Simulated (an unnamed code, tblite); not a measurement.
Rb₂PdCl₄: GFN2-xTB, run from Python

These are simulated results from tblite 0.8.0, not measurements. The cell began as a database structure and was relaxed with r2SCAN in plane waves (unnamed code). It may be hypothetical. All runs are without spin polarisation.

Space group P4/mmm (No. 123), tetragonal; a = 7.266 Å, c = 4.339 Å in the conventional setting, 32.72 Å³ an atom. Around Rb lie 8 Cl at 3.37 Å; around Pd lie 4 Cl at 2.32 Å; around Cl lie 1 Pd at 2.32 Å and 4 Rb at 3.37 Å.

tblite solves periodic systems at the zone centre alone, so the script builds a cluster of 2×2×2 conventional cells (56 atoms), which folds in a coarse mesh of k points.

run.py reads:

```python
import json
from ase import Atoms
from ase.build import make_supercell
from ase.units import Bohr, GPa, Hartree
from tblite.interface import Calculator

atoms = Atoms(['Rb', 'Rb', 'Pd', 'Cl', 'Cl', 'Cl', 'Cl'],
              cell=[[7.2656057, 0.0, 0.0], [0.0, 7.2656057, 0.0], [0.0, 0.0, 4.33878462]],
              scaled_positions=[[0.0, 0.5, 0.5], [0.5, 0.0, 0.5], [0.0, 0.0, 0.0], [0.225934281, 0.225934281, 0.0], [0.774065719, 0.774065719, 0.0], [0.774065719, 0.225934281, 0.0], [0.225934281, 0.774065719, 0.0]],
              pbc=True)
cluster = make_supercell(atoms, [[2, 0, 0], [0, 2, 0], [0, 0, 2]])
calc = Calculator('GFN2-xTB', cluster.numbers, cluster.positions / Bohr, lattice=cluster.cell[:] / Bohr, periodic=cluster.pbc)
calc.set('temperature', 0.02 / Hartree)
calc.set('max-iter', 150)
res = calc.singlepoint()
levels = res.get('orbital-energies') * Hartree
nv = round(res.get('orbital-occupations').sum() / 2)
cells = len(cluster) // len(atoms)
out = {'energy_per_cell': res.get('energy') * Hartree / cells, 'homo': levels[nv - 1], 'lumo': levels[nv],
       'stress': (-res.get('virial') * Hartree / cluster.get_volume() / GPa).tolist(), 'charges': res.get('charges')[:len(atoms)].tolist(), 'electrons': 2 * nv / cells}
json.dump(out, open('results.json', 'w'))
for key, value in out.items():
    print(key, value)
```

Command: `python run.py`.

Output:

```
------------------------------------------------------------
  cycle        total energy    energy error   density error
------------------------------------------------------------
      1     -187.5472656001  -1.8761234E+02   5.8419598E-01
      2     -188.5450498890  -9.9778429E-01   3.3288392E-01
      3     -189.0458980776  -5.0084819E-01   2.2410244E-01
      4     -189.1708913194  -1.2499324E-01   2.1408222E-01
      5     -189.0864848639   8.4406456E-02   2.5577089E-01
      6     -189.2027493878  -1.1626452E-01   3.7989778E-02
      7     -189.2040976320  -1.3482442E-03   6.6550153E-02
      8     -189.2043993541  -3.0172211E-04   3.8815009E-02
      9     -189.2062354160  -1.8360619E-03   7.4040389E-03
     10     -189.2062361363  -7.2027348E-07   6.5293820E-03
     11     -189.2062865780  -5.0441718E-05   3.4179734E-03
     12     -189.2062849839   1.5941505E-06   4.2906899E-03
     13     -189.2062988108  -1.3826947E-05   1.5572637E-03
     14     -189.2063013448  -2.5340021E-06   1.3025694E-04
     15     -189.2063013645  -1.9653243E-08   1.4654450E-04
     16     -189.2063013805  -1.6047295E-08   4.2575769E-05
     17     -189.2063013821  -1.5546107E-09   6.1157490E-07
------------------------------------------------------------

energy_per_cell -643.5707131437773
homo -11.671641021902413
lumo -9.797061585273614
stress [[-4.546913234741623, -8.11209095731467e-06, -9.072337850528988e-06], [-8.112090957452902e-06, -4.546913234741141, -9.072337828503462e-06], [-9.072337850497489e-06, -9.072337828493497e-06, -3.2848022346698804]]
charges [0.6748466148632997, 0.6748466148633283, -0.49111740413782323, -0.21462997689332156, -0.21460061109460346, -0.2146153025866171, -0.2146153025866214]
electrons 40.0
```

The cycle table is in hartree for the whole cluster, and the lines after it are in eV (the energy for one cell). The printed stress is in GPa and positive in compression, and the pressure is its mean diagonal.

GFN2-xTB gives a gap of 1.87 eV. On the same cell, plane-wave PBE (unnamed code, 4×4×6 k points and the special points) gives a gap of 1.61 eV and r2SCAN a gap of 1.91 eV; on shared hosts these took about 14 and 34 core-seconds on the 7-atom cell. Semilocal gaps usually lie below measured ones. xTB was fitted to molecules, so gaps, charges and pressures of solids can be far off, and the gap also depends on the size of the cluster.

The same script was run on cells scaled at fixed shape and fractional coordinates:

```tsv
volume (Å³/atom)	energy (meV/atom)	pressure (GPa, positive in compression)	gap (eV)
28.79	-89.8	-3.10	2.47
30.76	-48.3	-3.70	2.15
32.72	0.0	-4.13	1.87
34.68	53.6	-4.54	1.64
36.65	111.0	-4.83	1.45
```

The minimum lies beyond the smallest of these volumes.

xTB was fitted mostly to molecules, and a small cluster samples few k points, so gaps, pressures and kinks along a curve can be far from a solid's.

The runs are scalar-relativistic, without spin-orbit coupling.
